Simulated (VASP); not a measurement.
Crystal: ScAl.

```
Sc Al
1.0
     3.37035    0.00000    0.00000
     0.00000    3.37035    0.00000
     0.00000    0.00000    3.37035
Sc Al
1 1
Direct
  0.50000 0.50000 0.50000
  0.00000 0.00000 0.00000
```

The cell comes from a database or a generator and needn't be the stable form of this composition.

- Program: VASP 6.6.1
- Task: relaxation of cell and atoms
- Functional: RPBE
- Potentials or basis: VASP PAW PBE potentials, release 64 (Sc_sv, Al)
- Cutoff: 600 eV
- k mesh: 8 × 8 × 8
- Occupations: fermi-dirac, width 0.05 eV
- Spin: no spin polarisation

At the start: pressure 2.8 GPa; volume 19.14 Å³/atom.

Task: Where does the relaxation end?

Result: Over 3 steps the energy falls by 6.0 meV/atom and the volume is 19.84 Å³/atom (+3.7 %); space group Pm-3m (No. 221, to 0.05 Å).

Step by step:
| step | energy change (eV) | largest force (eV/Å) | pressure (GPa) | volume (Å³) |
| --- | --- | --- | --- | --- |
| 1 | 0.0000 | 0.0000 | 2.81 | 38.28 |
| 2 | -0.0106 | 0.0000 | -0.87 | 40.18 |
| 3 | -0.0119 | 0.0000 | 0.01 | 39.68 |

Final structure:
```xyz
2
Lattice="3.4109 0.0000 0.0000 0.0000 3.4109 0.0000 0.0000 0.0000 3.4109" Properties=species:S:1:pos:R:3 pbc="T T T"
Sc    1.7055    1.7055    1.7055
Al    0.0000    0.0000    0.0000
```

Caveat: the PAW data sets were made with another functional, which shifts forces and pressure a little.

Run time: the RPBE cell relaxation behind this (2 atoms in its input) took 31 s (wall time) on one MPI rank of Intel Xeon Platinum 8488C (Sapphire Rapids). Launch command: `mpirun -np 1 vasp_std > vasp.out`. The host was shared with other jobs, which can slow a run.
